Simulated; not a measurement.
## Sr2IN: do energies and stresses tell the same story?

Theory: DFT r2SCAN, scalar-relativistic, plane waves, PAW.

Settings: cutoff 500 eV, Γ-centred mesh 9×9×9 on the computed 4-atom cell, Gaussian smearing of 0.02 eV; no spin polarisation.

Relaxed cell: R-3m, a = 4.016 Å, b = 4.016 Å, c = 23.240 Å, α = 90.00°, β = 90.00°, γ = 120.00°, 4 atoms in the primitive cell. Whether it is the stable form of this composition wasn't checked.

Energies at zero smearing and pressures from the stress tensor, at volumes with shape and atoms relaxed:
```csv
V (Å³/atom),E − E(first) (meV/atom),P (GPa)
25.423,0.00,3.27
26.234,-11.95,1.51
27.045,-15.65,0.00
27.857,-12.35,-1.27
28.668,-3.14,-2.35
```

Task: Check P = −dE/dV between neighbouring volumes, and get the bulk modulus from the pressures alone.

Result: With 1 eV/Å³ = 160.2 GPa:
```
middle V (Å³/atom)  −ΔE/ΔV (GPa) mean P (GPa)
            25.828         2.360         2.389
            26.640         0.731         0.752
            27.451        -0.652        -0.638
            28.262        -1.820        -1.813
```

The two differ by 0.03 GPa at most. The mean of two end pressures misses the average over a step by about ΔV² P″/12, up to 0.02 GPa here; with that taken off 0.01 GPa remains. Around V = 27.045 Å³/atom, the two neighbours give B = −V ΔP/ΔV = 27.045 × 2.78 / 1.623 = 46.3 GPa, against B0 = 45.9 GPa from the Birch–Murnaghan fit of the energies.

Wall time of the runs with 4 atoms in the input, where recorded: r2SCAN cell relaxation, 2.4 min; r2SCAN fixed-volume relaxation (4 runs), 2.3 to 2.8 min each; r2SCAN single point, 2.8 min. They ran on one thread of Intel Xeon Platinum 8259CL (Skylake/Cascade Lake). The times give a sense of scale, and aren't a controlled comparison. The hosts were shared with other jobs. The program was a development build.
